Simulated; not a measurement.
ZrSeS:

```xyz
3
Lattice="3.7500 0.0000 0.0000 -1.8750 3.2476 0.0000 0.0000 0.0000 6.2348" Properties=species:S:1:pos:R:3 pbc="T T T"
Zr    0.0000    0.0000    0.0780
Se    1.8750    1.0825    4.6972
S     0.0000    2.1651    1.4596
```

The cell comes from a database or a generator and needn't be the stable form of this composition.

Base run:

* Program: an electronic-structure code
* Functional: HSE06
* Potentials or basis: built-in PAW
* Cutoff: 420 eV (not typed: the program's choice for these potentials)
* k mesh: 6 × 6 × 4
* Occupations: fermi-dirac, width 0.05 eV
* Spin: no spin polarisation

Its results: band gap on the k mesh 1.40 eV, indirect (least direct gap 2.07 eV); pressure -0.7 GPa; largest force 0.158 eV/Å.

Q: The run is repeated on the same cell with these changes: functional from HSE06 to PBE0. What comes out?

A: Band gap on the k mesh 2.05 eV, indirect (least direct gap 2.72 eV); pressure -0.7 GPa; largest force 0.158 eV/Å.

Caveats: this functional lacks dispersion, which binds the layers, so the pressure and a relaxed spacing across them are unreliable; the PAW data sets come from PBE, with cores solved anew for the run's functional, which leaves a small shift of forces and pressure; the thresholds are loose for stress.

Wall time of the runs with 3 atoms in the input: PBE0 band structure, 74 s; HSE06 band structure, 81 s. They ran on one NVIDIA H100 GPU, with 2 threads of AMD EPYC 7R13 (Zen 3). This isn't a like-for-like benchmark. The hosts were shared, and the program was a development build.
